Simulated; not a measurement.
Computed with DFT PBE, scalar-relativistic, plane waves, PAW. Settings: cutoff 420 eV, Γ-centred meshes spaced at most about 0.3 Å⁻¹ (2π included), Gaussian smearing. No spin polarisation in the final relaxations.

All energies are static (0 K, no zero-point motion).

Two forms of ZnCdS2 were relaxed alike.

A.

```yaml
crystal:
  lattice:
    - [3.99406, 0.00000, 0.00000]
    - [0.00000, 3.99406, 0.00000]
    - [0.00000, 0.00000, 5.74999]
  atoms:
    - { symbol: Zn, position: [0.00000, 0.00000, 0.50000] }
    - { symbol: Cd, position: [0.50000, 0.50000, 0.00000] }
    - { symbol: S, position: [0.50000, 0.00000, 0.27503] }
    - { symbol: S, position: [0.00000, 0.50000, 0.72497] }
```

B.

```yaml
crystal:
  lattice:
    - [4.00615, 0.00000, 0.00000]
    - [-2.00307, 3.46943, 0.00000]
    - [0.00000, 0.00000, 6.62392]
  atoms:
    - { symbol: Zn, position: [0.00000, 0.00000, 0.99989] }
    - { symbol: Cd, position: [0.33333, 0.66667, 0.50571] }
    - { symbol: S, position: [0.33333, 0.66667, 0.89155] }
    - { symbol: S, position: [0.00000, 0.00000, 0.35485] }
```

Question: Which form is favoured at zero pressure, and by what margin per atom?

Answer: A is lower, by 15 meV/atom. A has Zn and Cd ordered on zinc blende sites, space group P-4m2 (No. 115), 22.9 Å³/atom and a gap of 1.37 eV on its mesh; B has Zn and Cd ordered on wurtzite sites, space group P3m1 (No. 156), 23.0 Å³/atom and a gap of 1.32 eV. In A, Zn is surrounded by 4 S at 2.38 Å; Cd has 4 S at 2.55 Å; S has 2 Zn at 2.38 Å and 2 Cd at 2.55 Å. In B, Zn is surrounded by 4 S at 2.35–2.42 Å; around Cd lie 4 S at 2.52–2.56 Å; S on its first site has 3 Zn at 2.42 Å and 1 Cd at 2.56 Å; 1 more site not described. Origin: A is a Materials Project cell, relaxed; B is a Materials Project cell, relaxed.

Kohn–Sham gaps at this level usually fall short of measured ones.

Run times: of two of the runs behind this (PBE cell relaxation; inputs of 4 atoms), the shorter took 71 s of wall time and the longer 74 s, on one thread of Arm Neoverse V2. Launch command: `dft run input.yaml --threads 1 --pin off --max-ram 2560MiB --backend cpu --events-out ev --progress --plain --runs-dir out`. The hosts were shared, and the program was a development build.
